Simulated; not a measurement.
Does relaxation matter for the field gradients of MgIn₂S₄?

Start: a structure deposited in the COD, atoms as given.

```cif
data_MgIn2S4
_symmetry_space_group_name_H-M 'Fd-3m:1'
_symmetry_Int_Tables_number 227
_cell_length_a 10.6870
_cell_length_b 10.6870
_cell_length_c 10.6870
_cell_angle_alpha 90.000
_cell_angle_beta 90.000
_cell_angle_gamma 90.000
loop_
_atom_site_label
_atom_site_type_symbol
_atom_site_symmetry_multiplicity
_atom_site_Wyckoff_symbol
_atom_site_fract_x
_atom_site_fract_y
_atom_site_fract_z
Mg Mg 8 b 0.0000 0.0000 0.5000
In In 16 c 0.6250 0.6250 0.1250
S S 32 e 0.3840 0.3840 0.8840
```

One atom of each set is listed; the run and its k-mesh use a cell of 14 atoms with edges of 7.56, 7.56, 7.56 Å.

Method: Kohn–Sham DFT, PBE, plane waves and PAW, scalar-relativistic, 420 eV cutoff, Γ-centred 5×5×5 k-points, Fermi–Dirac smearing 0.02 eV.

The largest force at the start is 0.78 eV/Å. Relaxing the ions at fixed cell moves them by 0.052 Å at most (atom 7, S) and 0.040 Å rms.

| site | moved (Å) | first shell before | first shell after | V_zz before (10²¹ V/m²) | η before |
| --- | --- | --- | --- | --- | --- |
| In | 0.000 | 6 S at 2.58 Å | 6 S at 2.61 Å | -1.64 | 0.00 |
| S | 0.052 | 1 Mg at 2.48 Å, 3 In at 2.58 Å | 1 Mg at 2.43 Å, 3 In at 2.61 Å | -0.35 | 0.00 |

Question: What are V_zz and η after the relaxation?

Answer: 

```json
{"site": "In", "V_zz after": "-0.72", "η after": "0.00", "change of V_zz": "+0.92"}
{"site": "S", "V_zz after": "-0.055", "η after": "0.00", "change of V_zz": "+0.29"}
```

The largest change of V_zz is on In, from -1.64 to -0.72. In per cent, |V_zz| changes by -56 on In (all sites that start above 0.5). Sites without a gradient aren't listed.

Without spin–orbit coupling (the program notes it for In) the gradients can shift by some per cent, and by up to a factor of two, as the program warns.
Before: At this cell the PBE pressure is 5 GPa, so with PBE the cell would grow if it were relaxed.

Cost: of two timed runs behind this (inputs of 14 atoms), the shorter needed 12 s of wall time and the longer 34 s, on one thread of Intel Xeon 6975P-C (Granite Rapids). Launch command: `dft run input.yaml --threads 1 --pin off --max-ram 2560MiB --backend cpu --events-out ev --progress --plain --runs-dir out`. The hosts were shared, and the program was a development build.
